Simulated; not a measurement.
# ZnAg (Pm-3m): a series of runs, part 2 of 2

The steps go on from the part before.

## (4) Relaxation of cell and atoms, PBEsol+D3(BJ)-ATM

File input.yaml:

```yaml
crystal:
  lattice:
    - [3.156, 0.0, 0.0]
    - [0.0, 3.156, 0.0]
    - [0.0, 0.0, 3.156]
  atoms:
    - { symbol: Ag, position: [0.0, 0.0, 0.0] }
    - { symbol: Zn, position: [0.5, 0.5, 0.5] }
hamiltonian:
  xc: pbesol
  pseudopotentials: { kind: paw }
  dispersion: d3bjatm
kpoints:
  mp_grid: { grid: [8, 8, 8] }
scf:
  occupations: { method: fermi_dirac, width: 0.05 }
output:
  forces: true
  stress: true
  eigenvalues: true
relax:
  f_tol: 0.01
  max_steps: 40
  cell: { stress_tol: 0.05 }
```

Potentials or basis: built-in PAW.

Run with:

```sh
$ dft run input.yaml --threads 2 --pin off --max-ram 5632MiB --backend cpu --events-out ev --progress --plain --runs-dir out
```

Log:

```text
Warning: RAYON_NUM_THREADS=2 ignored (pool sized by the plan → 2); use --threads N
[... 7 set-up lines as earlier in the session ...]
Crystal: 2 atoms, lattice volume = 31.435 Å³
Basis set: ecut = 420 eV, 619 PW (Γ), exchange–correlation on 48×48×48 points (8 copies of the dense FFT grid, shifted against one another)
Bands: 20, of which v1, the nominal top of the filled ones, is band 16 counted from 1 (15 counted from 0)
[... 2 set-up lines as earlier in the session ...]
k-points: 35 of 512
[... 10 set-up lines as earlier in the session ...]
SCF iter   1: F=—  HF=-10804.090599 eV  |F-HF|=—  |Δ(HF+E_count)|=         —  Δρ=7.61e-3  dr2=1.45e-2  ethr=1.77e-3  ⟨swp⟩=5.5  Hψ=2960  notcnv=0
preconditioner: auto → none  [insulator: Δε(μ)=0.299 eV  Ē_g=12.680 eV  σ=0.050 eV  W_gap=0.90  n_scr=6 (ndim 8)  ℏωp=31.8 eV  f_vac=0.000  D(μ)=0.26/eV (n_scr^D=0)  ε∞_Penn≈7.3]
SCF iter   2: F=—  HF=-10804.088652 eV  |F-HF|=—  |Δ(HF+E_count)|=   1.95e-3  Δρ=4.36e-3  dr2=5.28e-3  ethr=4.68e-5  ⟨swp⟩=2.2  Hψ=1607  notcnv=0  defer=14
SCF iter   3: F=—  HF=-10804.087148 eV  |F-HF|=—  |Δ(HF+E_count)|=   1.50e-3  Δρ=9.53e-4  dr2=7.31e-5  ethr=1.70e-5  ⟨swp⟩=2.7  Hψ=1135  notcnv=0  defer=14
SCF iter   4: F=—  HF=-10804.087159 eV  |F-HF|=—  |Δ(HF+E_count)|=   1.16e-5  Δρ=6.11e-4  dr2=5.36e-5  ethr=2.36e-7  ⟨swp⟩=2.0  Hψ=1068  notcnv=0  defer=14
SCF iter   5: F=—  HF=-10804.087149 eV  |F-HF|=—  |Δ(HF+E_count)|=   1.04e-5  Δρ=2.63e-5  dr2=1.20e-7  ethr=1.73e-7  ⟨swp⟩=2.1  Hψ=986  notcnv=0  defer=14
SCF iter   6: F=-10804.087149 eV  HF=-10804.087149 eV  |F-HF|=3.24e-9  |Δ(HF+E_count)|=   3.59e-8  Δρ=1.12e-5  dr2=1.55e-8  ethr=3.23e-10  ⟨swp⟩=5.7  Hψ=3053  notcnv=0
SCF 1 converged in 6 iterations: F = -10804.087149 eV  dr2 = 1.55e-8
relax step   1: F+E_penalty+E_count = -10804.08714909 eV  Δ(F+E_penalty+E_count) = +0.000e0 eV  max|allowed force component| = 9.795e-30 eV/Å  Δτ_max = 0.0000 Å  P = -7.214 GPa  Ω = 31.435 Å³  (6 SCF iters, dr2 threshold 1.00e-7 eV, accepted)
Crystal: 2 atoms, lattice volume = 28.794 Å³
Basis set: ecut = 420 eV, 587 PW (Γ), exchange–correlation on 48×48×48 points (8 copies of the dense FFT grid, shifted against one another)
[... 1 set-up line as earlier in the session ...]
[... 28 lines left out ...]
SCF iter   5: F=-10804.136811 eV  HF=-10804.136811 eV  |F-HF|=4.06e-10  |Δ(HF+E_count)|=   8.25e-8  Δρ=2.39e-6  dr2=1.22e-9  ethr=6.45e-10  ⟨swp⟩=4.7  Hψ=2594  notcnv=0
SCF 4 converged in 5 iterations: F = -10804.136811 eV  dr2 = 1.22e-9
relax step   4: F+E_penalty+E_count = -10804.13681124 eV  Δ(F+E_penalty+E_count) = -1.618e-4 eV  max|allowed force component| = 1.078e-29 eV/Å  Δτ_max = 0.0000 Å  P = -0.018 GPa  Ω = 29.419 Å³  energy of the carried Pulay correction = +8.975e-4 eV  (5 SCF iters, dr2 threshold 2.00e-7 eV, accepted)
[... 1 set-up line as earlier in the session ...]
iter 1 solved again at ethr=3.14e-8 eV; its pass at ethr=3.10e-3 eV (dr2=9.75e-6 eV) is discarded
SCF iter   1: F=—  HF=-10804.135822 eV  |F-HF|=—  |Δ(HF+E_count)|=         —  Δρ=1.46e-4  dr2=1.43e-6  ethr=3.14e-8  ⟨swp⟩=3.1  Hψ=4859  notcnv=0
preconditioner: auto → none  [insulator: Δε(μ)=0.238 eV  Ē_g=13.263 eV  σ=0.050 eV  W_gap=0.83  n_scr=6 (ndim 8)  ℏωp=32.8 eV  f_vac=0.000  D(μ)=0.43/eV (n_scr^D=0)  ε∞_Penn≈7.1]
SCF iter   2: F=—  HF=-10804.135822 eV  |F-HF|=—  |Δ(HF+E_count)|=   2.05e-7  Δρ=1.42e-4  dr2=2.62e-6  ethr=4.60e-9  ⟨swp⟩=2.1  Hψ=1169  notcnv=0
SCF iter   3: F=—  HF=-10804.135822 eV  |F-HF|=—  |Δ(HF+E_count)|=   1.47e-8  Δρ=3.64e-5  dr2=2.20e-7  ethr=4.60e-9  ⟨swp⟩=2.0  Hψ=1067  notcnv=0
SCF iter   4: F=—  HF=-10804.135821 eV  |F-HF|=—  |Δ(HF+E_count)|=   1.98e-7  Δρ=1.84e-5  dr2=8.89e-8  ethr=7.11e-10  ⟨swp⟩=2.0  Hψ=1092  notcnv=0
SCF iter   5: F=—  HF=-10804.135821 eV  |F-HF|=—  |Δ(HF+E_count)|=   2.26e-8  Δρ=4.07e-6  dr2=1.70e-9  ethr=2.87e-10  ⟨swp⟩=2.1  Hψ=943  notcnv=0
SCF iter   6: F=-10804.135821 eV  HF=-10804.135821 eV  |F-HF|=5.46e-12  |Δ(HF+E_count)|=   1.13e-9  Δρ=2.54e-7  dr2=8.83e-12  ethr=1.00e-12  ⟨swp⟩=4.2  Hψ=3435  notcnv=0
SCF 5 converged in 6 iterations: F = -10804.135821 eV  dr2 = 8.83e-12
relax step   5: F+E_penalty+E_count = -10804.13582142 eV  Δ(F+E_penalty+E_count) = +9.898e-4 eV  max|allowed force component| = 1.906e-29 eV/Å  Δτ_max = 0.0000 Å  P = -0.004 GPa  Ω = 29.419 Å³  stress off target by 4.08e-3 GPa  SCF on the basis re-selected at this cell (its energy is not comparable with the rows above)  (6 SCF iters)
basis re-selected at this cell: Δ(F+E_penalty+E_count) = +9.898e-4 eV, ΔP = +0.014 GPa vs the last step (what re-selecting the basis moved, of the pressure what is left beyond the Pulay correction that the steps carried, after the strain that the cell walked since its last selection, with what the two solves' SCF thresholds leave and, on support functions, any second-order correction that the steps lacked; it is no measure of the basis error at this ecutwfc). This SCF's stress stands 4.08e-3 GPa from its target on what of the cell is left free (relax.cell.stress_tol is 5.00e-2 GPa) and its largest allowed force component is 1.91e-29 eV/Å (relax.f_tol is 1.00e-2 eV/Å): within both
SCF converged after 6 iterations
Free energy (F): -10804.135821 eV
Harris-Foulkes:  -10804.135821 eV  (|F-HF|=5.46e-12)
Internal energy: -10804.131704 eV  (E = F + TS)
E sigma→0 (E₀):  -10804.133763 eV
Entropy (-TS):   -0.004117 eV (-2.058 meV/atom)
Fermi energy:    15.982176 eV
--- Per-component energies (eV) ---
  E_band       = -160.834839
  E_kinetic    = 659.876276
  E_local      = -3617.335575  (includes V_loc(G=0)·N_el)
  E_nonlocal   = 694.350610
  E_hartree    = 1596.937431
  E_xc         = -321.193619
  E_vxc        = -289.301972  (∫ρ·V_xc dr)
  E_paw        = -5622.421603  (= ΣΔE_a)
  E_vpaw       = -802.298921  (= ΣTr[D̂ρ^β])
  E_aug_tail   = -0.000085  (compensation charges beyond the density's cutoff)
  E_ewald      = -4194.615127
  E_disp       = -0.850107  (pairwise vdW)
  E_core_change = 1.120094  (= ΣΔE_core)
  E_smearing   = -0.004117  (= −TS)
  E_closure    = -0.000000  (closes the sum)
  Σ components = -10804.135821   (vs F -10804.135821, Δ=0.00e0)
--- Forces (eV/Å), atoms counted from 1 ---
  atom   1  Ag    -0.00000000     0.00000000     0.00000000
  atom   2  Zn     0.00000000    -0.00000000     0.00000000
  max |Σ_I F_I| component: 3.76e-29 eV/Å
--- Stress (GPa, compression-positive) ---
       -0.004078       0.000000      -0.000000
        0.000000      -0.004078       0.000000
       -0.000000       0.000000      -0.004078
  P = ⅓ Tr σ = -0.0041 GPa (-0.041 kbar)
--- Band table (eV; the first three rows and the last of 35) ---
  k-point 0: bands = ["-76.5283", "-40.0036", "-40.0036", "-40.0036", "6.1790", "8.0430", "8.0430", "8.7777", "8.7777", "8.7777", "10.5723", "10.5723", "11.8153", "11.8153", "11.8153", "21.6508", "21.6508", "21.6508", "27.4001", "27.6862"]
  k-point 1: bands = ["-76.5280", "-40.0095", "-40.0032", "-40.0032", "6.4492", "8.1030", "8.1239", "8.7742", "8.7742", "8.8021", "10.5250", "10.6323", "11.6615", "11.6615", "11.7905", "19.8724", "22.1176", "22.1176", "27.5611", "27.6365"]
  k-point 2: bands = ["-76.5273", "-40.0237", "-40.0021", "-40.0021", "7.2145", "8.2603", "8.3298", "8.7689", "8.7689", "8.8630", "10.3980", "10.7815", "11.3152", "11.3152", "11.7285", "17.0581", "23.4020", "23.4020", "27.4994", "27.7348"]
  k-point 34: bands = ["-76.5220", "-40.0364", "-40.0364", "-40.0364", "8.4756", "8.4756", "8.4756", "9.1484", "9.1484", "9.6369", "9.6369", "9.6369", "12.2349", "12.2349", "18.1237", "20.4001", "20.4001", "20.4001", "21.1901", "21.1901"]
--- Relaxed structure (4 steps of the walk, 4 accepted, 1 SCFs on fresh bases) ---
  F+E_penalty+E_count = -10804.13582142 eV   max|allowed force component| = 1.906e-29 eV/Å   (the final SCF, on the basis selected at the relaxed cell)
  cell:  # Å, volume = 29.4194 Å³
    - [3.0870558116729097, -9.629649721936178e-34, 0.0]
    - [1.925929944387236e-34, 3.0870558116729097, 1.6049416203226964e-34]
    - [-2.5679065925163143e-34, 1.6049416203226964e-34, 3.0870558116729097]
  atoms:
    - { symbol: Ag, position: [1.759736943825454e-38, -6.3567079388064065e-37, -4.6251137526563705e-48] }
    - { symbol: Zn, position: [0.49999999999999994, 0.49999999999999994, 0.49999999999999994] }
```

Run time: 4.7 s. Hardware: 2 threads of Arm Neoverse V2, shared host; peak memory 0.31 GiB.

Results:

- Free energy: -10804.1358 eV
- Relaxed volume: 14.71 Å³/atom
- Relaxed cell: a = 3.087 Å, b = 3.087 Å, c = 3.087 Å, α = 90.00°, β = 90.00°, γ = 90.00°
- Space group after relaxing (to 0.05 Å): Pm-3m (No. 221)
- Energy gained by relaxing: 24.3 meV/atom
- Ionic steps: 5
- Pressure after relaxing: 0.0 GPa
- Band gap on the k mesh: none (metal or under the smearing width)

The path:
```csv
step,energy change (eV),largest force (eV/Å),volume (Å³)
1,0.0000,0.0000,31.43
2,-0.0444,0.0000,28.79
3,-0.0495,0.0000,29.51
4,-0.0497,0.0000,29.42
5,-0.0487,0.0000,29.42
```

Final structure:
```
CELL_PARAMETERS angstrom
3.08706 0.00000 0.00000
0.00000 3.08706 0.00000
0.00000 0.00000 3.08706
ATOMIC_POSITIONS crystal
Ag 0.00000 0.00000 0.00000
Zn 0.50000 0.50000 0.50000
```

Caveat: the plane-wave basis is chosen anew once the cell has moved, so the energies of steps on either side of that aren't comparable; pairwise dispersion overbinds metals, which lowers pressure and volume; the PAW data sets come from PBE, with cores solved anew for the run's functional, which leaves a small shift of forces and pressure.

## (5) Relaxation of cell and atoms, PBEsol+D4

Changes to input.yaml since step 4:

```diff
@@ -11,3 +11,3 @@
   pseudopotentials: { kind: paw }
-  dispersion: d3bjatm
+  dispersion: d4
 kpoints:
@@ -20,2 +20,6 @@
   eigenvalues: true
+  write_density: true
+  write_potential: true
+  elf: true
+  volumetric_format: npy
 relax:
```

Potentials or basis: built-in PAW.

Run with:

```sh
$ dft run input.yaml --threads 2 --pin off --max-ram 5632MiB --backend cpu --events-out ev --progress --plain --runs-dir out
```

Log:

```text
Warning: RAYON_NUM_THREADS=2 ignored (pool sized by the plan → 2); use --threads N
[... 7 set-up lines as earlier in the session ...]
Crystal: 2 atoms, lattice volume = 31.435 Å³
Basis set: ecut = 420 eV, 619 PW (Γ), exchange–correlation on 48×48×48 points (8 copies of the dense FFT grid, shifted against one another)
Bands: 20, of which v1, the nominal top of the filled ones, is band 16 counted from 1 (15 counted from 0)
[... 2 set-up lines as earlier in the session ...]
k-points: 35 of 512
[... 10 set-up lines as earlier in the session ...]
SCF iter   1: F=—  HF=-10803.809337 eV  |F-HF|=—  |Δ(HF+E_count)|=         —  Δρ=7.61e-3  dr2=1.45e-2  ethr=1.77e-3  ⟨swp⟩=5.5  Hψ=2960  notcnv=0
preconditioner: auto → none  [insulator: Δε(μ)=0.299 eV  Ē_g=12.680 eV  σ=0.050 eV  W_gap=0.90  n_scr=6 (ndim 8)  ℏωp=31.8 eV  f_vac=0.000  D(μ)=0.26/eV (n_scr^D=0)  ε∞_Penn≈7.3]
SCF iter   2: F=—  HF=-10803.807391 eV  |F-HF|=—  |Δ(HF+E_count)|=   1.95e-3  Δρ=4.36e-3  dr2=5.28e-3  ethr=4.68e-5  ⟨swp⟩=2.2  Hψ=1607  notcnv=0  defer=14
SCF iter   3: F=—  HF=-10803.805886 eV  |F-HF|=—  |Δ(HF+E_count)|=   1.50e-3  Δρ=9.53e-4  dr2=7.31e-5  ethr=1.70e-5  ⟨swp⟩=2.7  Hψ=1135  notcnv=0  defer=14
SCF iter   4: F=—  HF=-10803.805898 eV  |F-HF|=—  |Δ(HF+E_count)|=   1.16e-5  Δρ=6.11e-4  dr2=5.36e-5  ethr=2.36e-7  ⟨swp⟩=2.0  Hψ=1068  notcnv=0  defer=14
SCF iter   5: F=—  HF=-10803.805888 eV  |F-HF|=—  |Δ(HF+E_count)|=   1.04e-5  Δρ=2.63e-5  dr2=1.20e-7  ethr=1.73e-7  ⟨swp⟩=2.1  Hψ=986  notcnv=0  defer=14
SCF iter   6: F=-10803.805888 eV  HF=-10803.805888 eV  |F-HF|=3.24e-9  |Δ(HF+E_count)|=   3.59e-8  Δρ=1.12e-5  dr2=1.55e-8  ethr=3.23e-10  ⟨swp⟩=8.7  Hψ=4442  notcnv=0
SCF 1 converged in 6 iterations: F = -10803.805888 eV  dr2 = 1.55e-8
relax step   1: F+E_penalty+E_count = -10803.80588761 eV  Δ(F+E_penalty+E_count) = +0.000e0 eV  max|allowed force component| = 3.372e-29 eV/Å  Δτ_max = 0.0000 Å  P = -6.101 GPa  Ω = 31.435 Å³  (6 SCF iters, dr2 threshold 1.00e-7 eV, accepted)
Crystal: 2 atoms, lattice volume = 29.191 Å³
Basis set: ecut = 420 eV, 587 PW (Γ), exchange–correlation on 48×48×48 points (8 copies of the dense FFT grid, shifted against one another)
[... 1 set-up line as earlier in the session ...]
[... 27 lines left out ...]
SCF iter   4: F=-10803.842039 eV  HF=-10803.842039 eV  |F-HF|=1.22e-7  |Δ(HF+E_count)|=   1.10e-7  Δρ=2.51e-5  dr2=1.06e-7  ethr=5.84e-10  ⟨swp⟩=8.2  Hψ=4651  notcnv=0
SCF 4 converged in 4 iterations: F = -10803.842039 eV  dr2 = 1.06e-7
relax step   4: F+E_penalty+E_count = -10803.84203877 eV  Δ(F+E_penalty+E_count) = -8.273e-5 eV  max|allowed force component| = 1.989e-30 eV/Å  Δτ_max = 0.0000 Å  P = -0.010 GPa  Ω = 29.688 Å³  energy of the carried Pulay correction = +7.742e-4 eV  (4 SCF iters, dr2 threshold 1.81e-7 eV, accepted)
[... 1 set-up line as earlier in the session ...]
iter 1 solved again at ethr=3.13e-8 eV; its pass at ethr=3.10e-3 eV (dr2=9.69e-6 eV) is discarded
SCF iter   1: F=—  HF=-10803.841193 eV  |F-HF|=—  |Δ(HF+E_count)|=         —  Δρ=1.39e-4  dr2=1.58e-6  ethr=3.13e-8  ⟨swp⟩=3.0  Hψ=4888  notcnv=0
preconditioner: auto → none  [insulator: Δε(μ)=0.248 eV  Ē_g=13.188 eV  σ=0.050 eV  W_gap=0.84  n_scr=6 (ndim 8)  ℏωp=32.7 eV  f_vac=0.000  D(μ)=0.39/eV (n_scr^D=0)  ε∞_Penn≈7.1]
SCF iter   2: F=—  HF=-10803.841200 eV  |F-HF|=—  |Δ(HF+E_count)|=   6.82e-6  Δρ=1.12e-4  dr2=1.63e-6  ethr=5.10e-9  ⟨swp⟩=2.1  Hψ=1125  notcnv=0
SCF iter   3: F=—  HF=-10803.841201 eV  |F-HF|=—  |Δ(HF+E_count)|=   2.98e-7  Δρ=5.57e-5  dr2=5.53e-7  ethr=5.10e-9  ⟨swp⟩=2.0  Hψ=1061  notcnv=0
SCF iter   4: F=—  HF=-10803.841200 eV  |F-HF|=—  |Δ(HF+E_count)|=   3.91e-7  Δρ=1.01e-5  dr2=2.26e-8  ethr=1.78e-9  ⟨swp⟩=2.0  Hψ=1077  notcnv=0
SCF iter   5: F=—  HF=-10803.841200 eV  |F-HF|=—  |Δ(HF+E_count)|=   4.90e-9  Δρ=3.43e-6  dr2=1.28e-9  ethr=7.30e-11  ⟨swp⟩=2.9  Hψ=1205  notcnv=0
SCF iter   6: F=-10803.841200 eV  HF=-10803.841200 eV  |F-HF|=3.64e-12  |Δ(HF+E_count)|=  7.48e-10  Δρ=2.79e-7  dr2=7.87e-12  ethr=1.00e-12  ⟨swp⟩=4.5  Hψ=3318  notcnv=0
SCF 5 converged in 6 iterations: F = -10803.841200 eV  dr2 = 7.87e-12
relax step   5: F+E_penalty+E_count = -10803.84120022 eV  Δ(F+E_penalty+E_count) = +8.385e-4 eV  max|allowed force component| = 3.944e-30 eV/Å  Δτ_max = 0.0000 Å  P = +0.003 GPa  Ω = 29.688 Å³  stress off target by 2.90e-3 GPa  SCF on the basis re-selected at this cell (its energy is not comparable with the rows above)  (6 SCF iters)
basis re-selected at this cell: Δ(F+E_penalty+E_count) = +8.385e-4 eV, ΔP = +0.013 GPa vs the last step (what re-selecting the basis moved, of the pressure what is left beyond the Pulay correction that the steps carried, after the strain that the cell walked since its last selection, with what the two solves' SCF thresholds leave and, on support functions, any second-order correction that the steps lacked; it is no measure of the basis error at this ecutwfc). This SCF's stress stands 2.90e-3 GPa from its target on what of the cell is left free (relax.cell.stress_tol is 5.00e-2 GPa) and its largest allowed force component is 3.94e-30 eV/Å (relax.f_tol is 1.00e-2 eV/Å): within both
SCF converged after 6 iterations
Free energy (F): -10803.841200 eV
Harris-Foulkes:  -10803.841200 eV  (|F-HF|=3.64e-12)
Internal energy: -10803.837331 eV  (E = F + TS)
E sigma→0 (E₀):  -10803.839266 eV
Entropy (-TS):   -0.003869 eV (-1.935 meV/atom)
Fermi energy:    15.793280 eV
--- Per-component energies (eV) ---
  E_band       = -165.852282
  E_kinetic    = 659.598947
  E_local      = -3637.665631  (includes V_loc(G=0)·N_el)
  E_nonlocal   = 694.441537
  E_hartree    = 1604.660072
  E_xc         = -321.016170
  E_vxc        = -289.066394  (∫ρ·V_xc dr)
  E_paw        = -5622.523093  (= ΣΔE_a)
  E_vpaw       = -802.480719  (= ΣTr[D̂ρ^β])
  E_aug_tail   = -0.000132  (compensation charges beyond the density's cutoff)
  E_ewald      = -4181.903103
  E_disp       = -0.549852  (pairwise vdW)
  E_core_change = 1.120094  (= ΣΔE_core)
  E_smearing   = -0.003869  (= −TS)
  E_closure    = 0.000000  (closes the sum)
  Σ components = -10803.841200   (vs F -10803.841200, Δ=0.00e0)
--- Forces (eV/Å), atoms counted from 1 ---
  atom   1  Ag     0.00000000    -0.00000000    -0.00000000
  atom   2  Zn     0.00000000     0.00000000     0.00000000
  max |Σ_I F_I| component: 8.94e-30 eV/Å
--- Stress (GPa, compression-positive) ---
        0.002904      -0.000000       0.000000
       -0.000000       0.002904       0.000000
        0.000000       0.000000       0.002904
  P = ⅓ Tr σ = 0.0029 GPa (0.029 kbar)
--- Band table (eV; the first three rows and the last of 35) ---
  k-point 0: bands = ["-76.6899", "-40.1655", "-40.1655", "-40.1655", "6.0636", "7.8955", "7.8955", "8.6096", "8.6096", "8.6096", "10.4114", "10.4114", "11.6411", "11.6411", "11.6411", "21.4392", "21.4392", "21.4392", "27.0785", "27.4338"]
  k-point 1: bands = ["-76.6896", "-40.1712", "-40.1651", "-40.1651", "6.3319", "7.9537", "7.9746", "8.6060", "8.6060", "8.6333", "10.3658", "10.4711", "11.4904", "11.4904", "11.6171", "19.6629", "21.9008", "21.9008", "27.2675", "27.3866"]
  k-point 2: bands = ["-76.6889", "-40.1848", "-40.1641", "-40.1641", "7.0917", "8.1061", "8.1764", "8.6002", "8.6002", "8.6923", "10.2441", "10.6197", "11.1511", "11.1511", "11.5573", "16.8595", "23.1723", "23.1723", "27.2630", "27.4495"]
  k-point 34: bands = ["-76.6839", "-40.1971", "-40.1971", "-40.1971", "8.3115", "8.3115", "8.3115", "8.9711", "8.9711", "9.5015", "9.5015", "9.5015", "12.0574", "12.0574", "17.8963", "20.1910", "20.1910", "20.1910", "20.9618", "20.9618"]
--- Relaxed structure (4 steps of the walk, 4 accepted, 1 SCFs on fresh bases) ---
  F+E_penalty+E_count = -10803.84120022 eV   max|allowed force component| = 3.944e-30 eV/Å   (the final SCF, on the basis selected at the relaxed cell)
  cell:  # Å, volume = 29.6885 Å³
    - [3.096439751691331, -4.172848212839011e-34, 3.851859888774472e-34]
    - [-1.701238117542058e-33, 3.096439751691331, -1.6049416203226964e-34]
    - [3.851859888774472e-34, -3.209883240645393e-35, 3.096439751691331]
  atoms:
    - { symbol: Ag, position: [-1.2474632103972894e-37, -6.356707938546247e-37, -4.0469745335743256e-48] }
    - { symbol: Zn, position: [0.5, 0.5, 0.5] }
```

It took 4.8 s on 2 threads of Arm Neoverse V2, shared host; peak memory 0.32 GiB.

Results:

```
Free energy                            : -10803.8412 eV
Relaxed volume                         : 14.84 Å³/atom
Relaxed cell                           : a = 3.096 Å, b = 3.096 Å, c = 3.096 Å, α = 90.00°, β = 90.00°, γ = 90.00°
Space group after relaxing (to 0.05 Å) : Pm-3m (No. 221)
Energy gained by relaxing              : 17.7 meV/atom
Ionic steps                            : 5
Pressure after relaxing                : 0.0 GPa
Band gap on the k mesh                 : none (metal or under the smearing width)
```

Step by step:
```
step  energy change (eV)  largest force (eV/Å)  volume (Å³)
   1              0.0000                0.0000        31.43
   2             -0.0331                0.0000        29.19
   3             -0.0361                0.0000        29.75
   4             -0.0362                0.0000        29.69
   5             -0.0353                0.0000        29.69
```

Final structure:
```
Ag Zn
1.0
     3.09644    0.00000    0.00000
     0.00000    3.09644    0.00000
     0.00000    0.00000    3.09644
Ag Zn
1 1
Direct
  0.00000 0.00000 0.00000
  0.50000 0.50000 0.50000
```

Levels at points of the mesh, in eV from the Fermi level:
```csv
k point,band 12,band 13,band 14,band 15,band 16,band 17,band 18,band 19
"(0.00, 0.00, 0.00)",-5.38,-4.15,-4.15,-4.15,5.65,5.65,5.65,11.29
"(0.00, 0.00, -0.50)",-5.12,-5.08,-5.08,-4.33,-2.41,11.16,11.16,11.26
"(0.00, -0.50, -0.50)",-4.35,-4.35,-3.77,-1.61,-1.61,1.94,2.65,11.34
"(-0.50, -0.50, -0.50)",-6.29,-3.74,-3.74,2.10,4.40,4.40,4.40,5.17
```

Caveat: the plane-wave basis is chosen anew once the cell has moved, so the energies of steps on either side of that aren't comparable; pairwise dispersion overbinds metals, which lowers pressure and volume; the PAW data sets come from PBE, with cores solved anew for the run's functional, which leaves a small shift of forces and pressure.

## (6) Overview

| level | gap on the mesh (eV) | pressure (GPa) | relaxed volume (Å³/atom) |
| --- | --- | --- | --- |
| PBEsol | none | 0.0 | 15.18 |
| PBEsol+D3(BJ) | none | 0.0 | 14.54 |
| PBEsol+D3(BJ)-ATM | none | 0.0 | 14.71 |
| PBEsol+D4 | none | 0.0 | 14.84 |

Alike in all rows: task relaxation of cell and atoms; potentials or basis built-in PAW; no spin polarisation; cell relaxed; k mesh 8 × 8 × 8; cutoff (eV) 420; smearing fermi-dirac 0.05 eV.

Caveats: the plane-wave basis is chosen anew once the cell has moved, so the energies of steps on either side of that aren't comparable; the PAW data sets come from PBE, with cores solved anew for the run's functional, which leaves a small shift of forces and pressure; pairwise dispersion overbinds metals, which lowers pressure and volume (some runs).

Total energies depend on the potentials used, so only differences within one code and one set of settings carry meaning.
